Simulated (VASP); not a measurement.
Crystal: CuPd (Skaergaardite).

```
Pd Cu
1.0
     2.98800    0.00000    0.00000
     0.00000    2.98800    0.00000
     0.00000    0.00000    2.98800
Pd Cu
1 1
Direct
  0.50000 0.50000 0.50000
  0.00000 0.00000 0.00000
```

- Program: VASP 6.6.1
- Task: relaxation of cell and atoms
- Functional: LDA
- Potentials or basis: VASP PAW LDA potentials, release 64 (Pd, Cu)
- Cutoff: 600 eV
- k mesh: 8 × 8 × 8
- Occupations: fermi-dirac, width 0.05 eV
- Spin: no spin polarisation

At the start: pressure -9.9 GPa; volume 13.34 Å³/atom.

Q: Where does the relaxation end?

A: Over 3 steps the energy falls by 23.4 meV/atom and the volume is 12.63 Å³/atom (-5.3 %); space group Pm-3m (No. 221, to 0.05 Å).

Step by step:
```tsv
step	energy change (eV)	largest force (eV/Å)	pressure (GPa)	volume (Å³)
1	0.0000	0.0000	-9.86	26.68
2	0.0276	0.0000	15.75	23.63
3	-0.0468	0.0000	-0.18	25.26
```

Final structure:
```
Pd Cu
1.0
     2.93421    0.00000    0.00000
     0.00000    2.93421    0.00000
     0.00000    0.00000    2.93421
Pd Cu
1 1
Direct
  0.50000 0.50000 0.50000
  0.00000 0.00000 0.00000
```

The LDA cell relaxation behind this (2 atoms in its input) took 23 s on one MPI rank of AMD EPYC 7R13 (Zen 3). Command: `mpirun -np 1 vasp_std > vasp.out`. The host was shared with other jobs, which can slow a run.
